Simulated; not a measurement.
# MnI2 (P-3m1): reference runs

Reference runs on MnI2: the cell as given and a disturbed copy.

Program: an electronic-structure code. These are calculated values, not measurements. Logs are shortened: lines on timing, memory, paths and dates and some standing lists are left out, and cuts for length are marked.

### 1 The structure

Symmetry: P-3m1, No. 164, trigonal system. Conventional cell: a = 4.160 Å, b = 4.160 Å, c = 6.820 Å, α = 90.00°, β = 90.00°, γ = 120.00°. I (site symmetry 3m) is surrounded by 3 Mn at 2.95 Å. Around Mn (site symmetry -3m) lie 6 I at 2.95 Å.

### 2 Single point, PBE, collinear spin, ferromagnetic start

input.yaml reads:

```yaml
crystal:
  lattice:
    - [4.16, 0.0, 0.0]
    - [-2.08, 3.6026656797, 0.0]
    - [0.0, 0.0, 6.82]
  atoms:
    - { symbol: I, position: [0.6666666667, 0.3333333333, 0.75] }
    - { symbol: I, position: [0.3333333333, 0.6666666667, 0.25] }
    - { symbol: Mn, position: [0.0, 0.0, 0.0], spin: 4.0 }
hamiltonian:
  xc: pbe
  pseudopotentials: { kind: paw }
magnetization:
  spin_polarized: true
kpoints:
  mp_grid: { grid: [7, 7, 4] }
scf:
  occupations: { method: fermi_dirac, width: 0.05 }
output:
  forces: true
  stress: true
  eigenvalues: true
```

Potentials or basis: built-in PAW.

Launch:

```console
> dft run input.yaml --threads 2 --pin off --max-ram 5120MiB --backend cpu --events-out ev --progress --plain --runs-dir out
```

The program printed:

```text
Warning: RAYON_NUM_THREADS=2 ignored (pool sized by the plan → 2); use --threads N
Engine: dft, x86_64-unknown-linux-gnu
Pseudopotentials: kind: paw
Pseudopotential: I, paw, valence charge 17, recommended cutoff 420 eV (normal), I.paw
Pseudopotential: Mn, paw, valence charge 15, recommended cutoff 420 eV (normal), Mn.paw
Functional definition: PBE
  parameter kappa = 0.804
  parameter beta = 0.06672455060314922
  exchange = pbe_x(kappa = kappa, mu = beta*pi^2/3)
  correlation = pbe_c(beta = beta)
Crystal: 3 atoms, lattice volume = 102.212 Å³
Basis set: ecut = 420 eV, 1973 PW (Γ), exchange–correlation on 60×60×96 points (8 copies of the dense FFT grid, shifted against one another)
Bands: 32, of which v1, the nominal top of the filled ones, is band 25 counted from 1 (24 counted from 0)
Symmetry: 12 space group operations
Space group: P-3m1 (ITA 164), of the structure as read, at distance tolerance 4.7e-5 Å
Magnetic group: BNS 164.85 (UNI 1315), of the structure as read, at distance tolerance 4.7e-5 Å
k-points: 28 of 196
Non-local potential: I, projectors of the file, l = 0: 2, l = 1: 2, l = 2: 2, l = 3: 2
Non-local potential: Mn, projectors of the file, l = 0: 3, l = 1: 2, l = 2: 3, l = 3: 1
PAW form: soft (Blöchl's): semilocal exchange-correlation on the pseudo side does not see the compensation charge
PAW one-centre angular grid: I, 590 points (default); XC on 64 Gauss nodes
PAW one-centre angular grid: Mn, 590 points (default); XC on 64 Gauss nodes
Initial density: superposition of atomic densities (chi_scale 0.1, normalization cell, long waves kept (reshape's long-wave potential 0.12 eV rms))
Starting moments: Σ|m| = 4 μB on 1 of 3 sites
Initial wavefunctions: pseudopotential atomic-orbital guess
Functional: x = pbe(κ = 0.804, μ = 0.2195149727645171), c = pbe(β = 0.06672455060314922)
SCF iter   1: F=—  HF=-18926.782928 eV  |F-HF|=—  |Δ(HF+E_count)|=         —  Δρ=6.26e-2 (↑6.26e-2 ↓3.37e-2)  dr2=1.51e1  dr2_m=2.97e-1  M=4.525 μB ∫|m|=4.526 μB  β_m=0.30  ethr=3.10e-3  ⟨swp⟩=7.6  Hψ=7938  notcnv=0
Mixer restart at iter 1: flushing history
preconditioner: auto → Kerker (q_TF=auto, 2.414 Å⁻¹)  [metal: Δε(μ)=0.008 eV  Ē_g=8.252 eV  σ=0.050 eV  W_gap=0.04  n_scr=22 (ndim 8)  ℏωp=16.8 eV  f_vac=0.076  D(μ)=3.84/eV (n_scr^D=34)]
spin=Collinear: Kerker preconditioning applied to the charge; magnetization (m = ρ↑ − ρ↓) channel mixes plain (no charge-response kernel on spin).
SCF iter   2: F=—  HF=-18926.473790 eV  |F-HF|=—  |Δ(HF+E_count)|=   3.09e-1  Δρ=3.31e-2 (↑3.31e-2 ↓1.61e-2)  dr2=3.60e0  dr2_m=3.59e-1  M=4.984 μB ∫|m|=4.984 μB  β_m=0.39  ethr=3.10e-3  ⟨swp⟩=3.6  Hψ=4237  notcnv=0  defer=64
preconditioner: auto → Resta (q_TF=auto, 2.414 Å⁻¹)  ε∞=4.9  [insulator: Δε(μ)=0.224 eV  Ē_g=8.492 eV  σ=0.050 eV  W_gap=0.79  n_scr=22 (ndim 8)  ℏωp=16.8 eV  f_vac=0.069  D(μ)=0.30/eV (n_scr^D=0)  ε∞_Penn≈4.9]
spin=Collinear: Resta preconditioning applied to the charge; magnetization (m = ρ↑ − ρ↓) channel mixes plain (no charge-response kernel on spin).
SCF iter   3: F=—  HF=-18926.029870 eV  |F-HF|=—  |Δ(HF+E_count)|=   4.44e-1  Δρ=1.31e-2 (↑1.31e-2 ↓9.49e-3)  dr2=6.14e-1  dr2_m=8.49e-2  M=5.000 μB ∫|m|=5.000 μB  β_m=0.53  ethr=3.10e-3  ⟨swp⟩=3.0  Hψ=2730  notcnv=0  defer=83
SCF iter   4: F=—  HF=-18925.880378 eV  |F-HF|=—  |Δ(HF+E_count)|=   1.49e-1  Δρ=4.79e-3 (↑1.88e-3 ↓4.79e-3)  dr2=3.29e-2  dr2_m=3.55e-3  M=5.000 μB ∫|m|=5.001 μB  β_m=0.75  ethr=1.25e-3  ⟨swp⟩=3.1  Hψ=2843  notcnv=0  defer=83
SCF iter   5: F=—  HF=-18925.912414 eV  |F-HF|=—  |Δ(HF+E_count)|=         —  Δρ=2.63e-3 (↑5.87e-4 ↓2.63e-3)  dr2=1.15e-2  dr2_m=1.26e-3  M=5.000 μB ∫|m|=5.001 μB  β_m=0.75  ethr=6.71e-5  ⟨swp⟩=2.4  Hψ=2876  notcnv=0  defer=92
Mixer restart at iter 5: flushing history
SCF iter   6: F=—  HF=-18925.914401 eV  |F-HF|=—  |Δ(HF+E_count)|=   1.99e-3  Δρ=1.93e-3 (↑1.93e-3 ↓4.12e-4)  dr2=2.23e-3  dr2_m=9.54e-4  M=5.000 μB ∫|m|=5.001 μB  β_m=0.72  ethr=2.35e-5  ⟨swp⟩=2.2  Hψ=3499  notcnv=0  defer=92
SCF iter   7: F=—  HF=-18925.913388 eV  |F-HF|=—  |Δ(HF+E_count)|=   1.01e-3  Δρ=5.12e-4 (↑2.65e-4 ↓5.12e-4)  dr2=7.15e-4  dr2_m=2.20e-5  M=5.000 μB ∫|m|=5.001 μB  β_m=0.72  ethr=4.54e-6  ⟨swp⟩=2.0  Hψ=3600  notcnv=0  defer=92
SCF iter   8: F=—  HF=-18925.913468 eV  |F-HF|=—  |Δ(HF+E_count)|=   7.98e-5  Δρ=1.53e-4 (↑9.71e-5 ↓1.53e-4)  dr2=1.00e-4  dr2_m=2.40e-6  M=5.000 μB ∫|m|=5.001 μB  β_m=0.86  ethr=1.46e-6  ⟨swp⟩=1.9  Hψ=2115  notcnv=0  defer=92
SCF iter   9: F=—  HF=-18925.913560 eV  |F-HF|=—  |Δ(HF+E_count)|=   9.23e-5  Δρ=1.05e-4 (↑5.23e-5 ↓1.05e-4)  dr2=3.02e-5  dr2_m=1.10e-6  M=5.000 μB ∫|m|=5.001 μB  β_m=0.91  ethr=2.05e-7  ⟨swp⟩=2.0  Hψ=2313  notcnv=0  defer=92
SCF iter  10: F=—  HF=-18925.913581 eV  |F-HF|=—  |Δ(HF+E_count)|=   2.09e-5  Δρ=3.02e-5 (↑1.70e-5 ↓3.02e-5)  dr2=2.82e-6  dr2_m=6.63e-8  M=5.000 μB ∫|m|=5.001 μB  β_m=0.92  ethr=6.15e-8  ⟨swp⟩=2.0  Hψ=2300  notcnv=0  defer=92
SCF iter  11: F=—  HF=-18925.913582 eV  |F-HF|=—  |Δ(HF+E_count)|=   1.65e-6  Δρ=3.69e-6 (↑3.69e-6 ↓2.93e-6)  dr2=6.57e-8  dr2_m=8.70e-10  M=5.000 μB ∫|m|=5.001 μB  β_m=0.96  ethr=5.76e-9  ⟨swp⟩=2.0  Hψ=2373  notcnv=0  defer=92
SCF iter  12: F=-18925.913583 eV  HF=-18925.913583 eV  |F-HF|=1.24e-8  |Δ(HF+E_count)|=   1.97e-7  Δρ=1.09e-6 (↑1.09e-6 ↓8.46e-7)  dr2=6.08e-9  dr2_m=1.62e-10  M=5.000 μB ∫|m|=5.001 μB  ethr=1.34e-10  ⟨swp⟩=10.7  Hψ=8728  notcnv=0
SCF 1 converged in 12 iterations: F = -18925.913583 eV  dr2 = 6.08e-9
SCF converged after 12 iterations
Magnetization: 5.0000 μB (27.0000 up, 22.0000 down)
Absolute magnetization: 5.0007 μB (∫|ρ↑−ρ↓|, with the PAW one-centre terms)
Spin contamination: 0.0112 ħ² per cell (⟨S²⟩ above its minimum at these occupations)
Per-site moments (μB) at R_I (Å): [(0.10157088106484462, 1.2149899063961243), (0.10157088106484466, 1.2149899063961243), (4.490170022407231, 1.2149899063961243)]
Free energy (F): -18925.913583 eV
Harris-Foulkes:  -18925.913583 eV  (|F-HF|=1.24e-8)
Internal energy: -18925.913582 eV  (E = F + TS)
E sigma→0 (E₀):  -18925.913582 eV
Entropy (-TS):   -0.000001 eV (-0.000 meV/atom)
Fermi energy:    7.074688 eV
--- Per-component energies (eV) ---
  E_band       = -1105.660254
  E_kinetic    = 674.576520
  E_local      = -6844.097565  (includes V_loc(G=0)·N_el)
  E_nonlocal   = 72.412416
  E_hartree    = 3266.337968
  E_xc         = -365.356882
  E_vxc        = -396.682251  (∫ρ·V_xc dr)
  E_paw        = -10940.853494  (= ΣΔE_a)
  E_vpaw       = -1144.545935  (= ΣTr[D̂ρ^β])
  E_aug_tail   = -0.000058  (compensation charges beyond the density's cutoff)
  E_ewald      = -4788.932487
  E_smearing   = -0.000001  (= −TS)
  E_closure    = -0.000000  (closes the sum)
  Σ components = -18925.913583   (vs F -18925.913583, Δ=0.00e0)
--- Forces (eV/Å), atoms counted from 1 ---
  atom   1  I      0.00000000    -0.00000000     0.38294310
  atom   2  I     -0.00000000     0.00000000    -0.38294310
  atom   3  Mn    -0.00000000    -0.00000000     0.00000000
  max |Σ_I F_I| component: 5.55e-17 eV/Å
--- Stress (GPa, compression-positive) ---
       -0.440244       0.000000       0.000000
        0.000000      -0.440244       0.000000
        0.000000       0.000000      -0.517465
  P = ⅓ Tr σ = -0.4660 GPa (-4.660 kbar)
--- Band table (eV; the first three rows and the last of 56) ---
  k-point 0 ↑: bands = ["-74.9170", "-43.6707", "-43.6707", "-43.6610", "-38.0090", "-38.0090", "-38.0089", "-38.0089", "-38.0019", "-38.0019", "-38.0012", "-38.0012", "-37.9988", "-37.9985", "-6.3810", "-5.6653", "1.8678", "3.2027", "3.2027", "3.9291", "3.9291", "4.1340", "5.6520", "5.6520", "5.7119", "6.3686", "6.3686", "9.2091", "10.5522", "12.6164", "12.6164", "14.4151"]
  k-point 1 ↑: bands = ["-74.9170", "-43.6707", "-43.6707", "-43.6610", "-38.0090", "-38.0090", "-38.0089", "-38.0089", "-38.0018", "-38.0018", "-38.0013", "-38.0013", "-37.9987", "-37.9985", "-6.3053", "-5.7680", "2.1730", "3.2111", "3.2111", "3.9285", "3.9285", "4.1335", "5.0341", "5.5780", "5.5780", "6.4499", "6.4499", "9.8447", "10.6218", "12.5062", "12.5062", "14.1683"]
  k-point 2 ↑: bands = ["-74.9169", "-43.6707", "-43.6707", "-43.6610", "-38.0090", "-38.0090", "-38.0089", "-38.0089", "-38.0017", "-38.0017", "-38.0014", "-38.0014", "-37.9987", "-37.9986", "-6.1822", "-5.9175", "2.6200", "3.2196", "3.2196", "3.9280", "3.9280", "4.1257", "4.3171", "5.5150", "5.5150", "6.5205", "6.5205", "10.4787", "10.6423", "12.4057", "12.4057", "13.8701"]
  k-point 27 ↓: bands = ["-70.1291", "-38.9731", "-38.9730", "-38.9608", "-37.9882", "-37.9879", "-37.9878", "-37.9875", "-37.9818", "-37.9814", "-37.9812", "-37.9811", "-37.9778", "-37.9777", "-5.4519", "-5.4284", "2.7398", "3.0176", "3.4336", "3.8403", "4.8270", "4.8554", "8.1497", "8.2289", "8.3385", "8.7817", "8.9476", "11.3130", "11.9592", "12.2688", "13.6125", "14.1402"]
```

Run time: 6.8 s. Hardware: 2 threads of Intel Xeon at 2.70GHz, shared host; peak memory 0.51 GiB.

What came out:

```
Free energy            : -18925.9136 eV
Pressure               : -0.5 GPa
Largest force          : 0.383 eV/Å
Band gap on the k mesh : 1.17 eV, indirect (least direct gap 1.31 eV)
Net moment             : 5.00 μB per cell
Absolute moment        : 5.00 μB per cell
Site moments           : I +0.10; Mn +4.49 μB
```

Forces on the atoms (eV/Å):
```
I    0.000  0.000  0.383
I    0.000  0.000 -0.383
Mn   0.000  0.000  0.000
```

Levels at points of the mesh, in eV from the valence-band top:
Spin up:
```
            k point  band 24  band 25  band 26  band 27  band 28  band 29  band 30  band 31
 (0.00, 0.00, 0.00)    -0.87    -0.81    -0.15    -0.15     2.69     4.03     6.10     6.10
(0.00, 0.00, -0.50)    -1.01    -1.01     0.00     0.00     3.96     4.12     5.89     5.89
```
Spin down:
| k point | band 20 | band 21 | band 22 | band 23 | band 24 | band 25 |
| --- | --- | --- | --- | --- | --- | --- |
| (0.00, 0.00, 0.00) | -0.74 | -0.74 | -0.69 | 1.45 | 1.45 | 1.52 |
| (0.00, 0.00, -0.50) | -1.63 | -0.88 | -0.88 | 1.45 | 1.45 | 1.55 |

Caveat: odd divisions of the mesh miss points on the zone boundary, where band edges often lie, so the gap on the mesh can be too wide; spin-orbit coupling is left out, which moves the levels of the heavy elements; the cell's inner coordinates are idealised or old, which leaves forces on the atoms; this functional lacks dispersion, which binds the layers, so the pressure and a relaxed spacing across them are unreliable. As with any semilocal functional, this PBE gap is likely too small.

### 3 Single point, PBE, collinear spin, ferromagnetic start (atoms moved at random, drawn with an rms of 0.05 Å)

input.yaml reads:

```yaml
crystal:
  lattice:
    - [4.16, 0.0, 0.0]
    - [-2.08, 3.6026656797, 0.0]
    - [0.0, 0.0, 6.82]
  atoms:
    - { symbol: I, position: [0.663383, 0.339895, 0.74305] }
    - { symbol: I, position: [0.333267, 0.661203, 0.251326] }
    - { symbol: Mn, position: [-0.002841, 0.007248, -5.5e-05], spin: 4.0 }
hamiltonian:
  xc: pbe
  pseudopotentials: { kind: paw }
magnetization:
  spin_polarized: true
kpoints:
  mp_grid: { grid: [7, 7, 4] }
scf:
  occupations: { method: fermi_dirac, width: 0.05 }
output:
  forces: true
  stress: true
  eigenvalues: true
  write_density: true
  write_potential: true
  elf: true
  volumetric_format: npy
```

Potentials or basis: built-in PAW.

Launch:

```console
> dft run input.yaml --threads 2 --pin off --max-ram 5120MiB --backend cpu --events-out ev --progress --plain --runs-dir out
```

The program printed:

```text
Warning: RAYON_NUM_THREADS=2 ignored (pool sized by the plan → 2); use --threads N
[... 9 set-up lines as earlier in the session ...]
Crystal: 3 atoms, lattice volume = 102.212 Å³
Basis set: ecut = 420 eV, 1973 PW (Γ), exchange–correlation on 60×60×96 points (8 copies of the dense FFT grid, shifted against one another)
Bands: 32, of which v1, the nominal top of the filled ones, is band 25 counted from 1 (24 counted from 0)
Symmetry: 1 space group operations
Space group: P1 (ITA 1), of the structure as read, at distance tolerance 4.7e-5 Å
Magnetic group: BNS 1.1 (UNI 1), of the structure as read, at distance tolerance 4.7e-5 Å
k-points: 99 of 196 (time reversal used)
[... 1 set-up line as earlier in the session ...]
[... 40 lines left out ...]
  E_band       = -1105.304076
  E_kinetic    = 674.238565
  E_local      = -6781.871546  (includes V_loc(G=0)·N_el)
  E_nonlocal   = 72.406940
  E_hartree    = 3235.456172
  E_xc         = -365.197747
  E_vxc        = -396.464975  (∫ρ·V_xc dr)
  E_paw        = -10940.836291  (= ΣΔE_a)
  E_vpaw       = -1144.525652  (= ΣTr[D̂ρ^β])
  E_aug_tail   = -0.000065  (compensation charges beyond the density's cutoff)
  E_ewald      = -4820.081477
  E_smearing   = -0.000001  (= −TS)
  E_closure    = -0.000000  (closes the sum)
  Σ components = -18925.885451   (vs F -18925.885451, Δ=0.00e0)
--- Forces (eV/Å), atoms counted from 1 ---
  atom   1  I      0.01485491    -0.01408853     0.56746772
  atom   2  I     -0.03408584     0.04500522    -0.47682859
  atom   3  Mn     0.01923087    -0.03091665    -0.09063850
  max |Σ_I F_I| component: 6.37e-7 eV/Å
--- Stress (GPa, compression-positive) ---
       -0.658185      -0.024370      -0.081732
       -0.024370      -0.701591       0.105885
       -0.081732       0.105885      -1.072626
  P = ⅓ Tr σ = -0.8108 GPa (-8.108 kbar)
--- Band table (eV; the first three rows and the last of 198) ---
  k-point 0 ↑: bands = ["-74.9440", "-43.7038", "-43.6941", "-43.6837", "-38.0301", "-38.0294", "-38.0254", "-38.0207", "-38.0197", "-37.9599", "-37.9595", "-37.9573", "-37.9564", "-37.9558", "-6.3496", "-5.6411", "1.8678", "3.2224", "3.2470", "3.9113", "3.9170", "4.1000", "5.6539", "5.7108", "5.7291", "6.3065", "6.3655", "9.1433", "10.5916", "12.6095", "12.7130", "14.4059"]
  k-point 1 ↑: bands = ["-74.9440", "-43.7038", "-43.6941", "-43.6837", "-38.0301", "-38.0294", "-38.0254", "-38.0207", "-38.0197", "-37.9599", "-37.9595", "-37.9573", "-37.9564", "-37.9558", "-6.2701", "-5.7484", "2.1829", "3.2303", "3.2565", "3.9107", "3.9164", "4.0978", "5.0178", "5.5806", "5.6294", "6.4065", "6.4484", "9.7984", "10.6609", "12.5051", "12.5844", "14.0759"]
  k-point 2 ↑: bands = ["-74.9440", "-43.7038", "-43.6941", "-43.6837", "-38.0301", "-38.0294", "-38.0254", "-38.0207", "-38.0197", "-37.9599", "-37.9595", "-37.9573", "-37.9564", "-37.9558", "-6.1319", "-5.9138", "2.6554", "3.2381", "3.2655", "3.9101", "3.9158", "4.0701", "4.2898", "5.5180", "5.5538", "6.4879", "6.5204", "10.4539", "10.6752", "12.4105", "12.4681", "13.7088"]
  k-point 98 ↓: bands = ["-70.1483", "-38.9956", "-38.9892", "-38.9768", "-38.0099", "-38.0092", "-38.0055", "-38.0008", "-37.9991", "-37.9395", "-37.9388", "-37.9377", "-37.9364", "-37.9354", "-5.6400", "-5.3979", "2.6909", "3.2944", "3.9573", "4.3177", "4.7248", "5.0449", "7.9313", "8.2837", "8.3518", "8.5831", "8.8161", "10.6473", "12.2513", "12.8048", "13.6656", "14.0283"]
```

Run time: 51 s. Hardware: 2 threads of Intel Xeon at 2.70GHz, shared host; peak memory 0.73 GiB.

Results:

```yaml
Free_energy: -18925.8855 eV
Pressure: -0.8 GPa
Largest_force: 0.568 eV/Å
Band_gap_on_the_k_mesh: 1.17 eV, indirect (least direct gap 1.31 eV)
Net_moment: 5.00 μB per cell
Absolute_moment: 5.00 μB per cell
Site_moments: I +0.10; Mn +4.49 μB
```

Forces in eV/Å, atoms in the order of the input:
```
I    0.015 -0.014  0.567
I   -0.034  0.045 -0.477
Mn   0.019 -0.031 -0.091
```

Stress tensor (GPa, compression positive):
```
-0.66 -0.02 -0.08
-0.02 -0.70  0.11
-0.08  0.11 -1.07
```

Caveat: odd divisions of the mesh miss points on the zone boundary, where band edges often lie, so the gap on the mesh can be too wide; spin-orbit coupling is left out, which moves the levels of the heavy elements; the cell's inner coordinates are idealised or old, which leaves forces on the atoms.
